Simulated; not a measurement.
A run of the program:

The input input:

```
crystal:
  lattice:
    - [2.83, 0.0, 0.0]
    - [0.0, 2.83, 0.0]
    - [0.0, 0.0, 3.66]
  atoms:
    - { symbol: Pt, position: [0.5, 0.5, 0.5] }
    - { symbol: Mn, position: [0.0, 0.0, 0.0], spin: 4.0 }
hamiltonian:
  xc: r2scanh
  pseudopotentials: { kind: paw }
magnetization:
  spin_polarized: true
kpoints:
  mp_grid: { grid: [5, 5, 4] }
scf:
  occupations: { method: fermi_dirac, width: 0.05 }
output:
  forces: true
  stress: true
  eigenvalues: true
```

Hardware: 1 × NVIDIA H100 80GB HBM3 with 2 threads of AMD EPYC 7R13 Processor (Zen 3) (shared host).

**Question.** Estimate the wall time of this run.

**Answer.** Run time: 37 s on 1 × NVIDIA H100 80GB HBM3 with 2 threads of AMD EPYC 7R13 Processor (Zen 3), on a shared host, peak memory 1.9 GiB. Counts: scf iterations 45, plane waves 773, k points 18, bands 23.
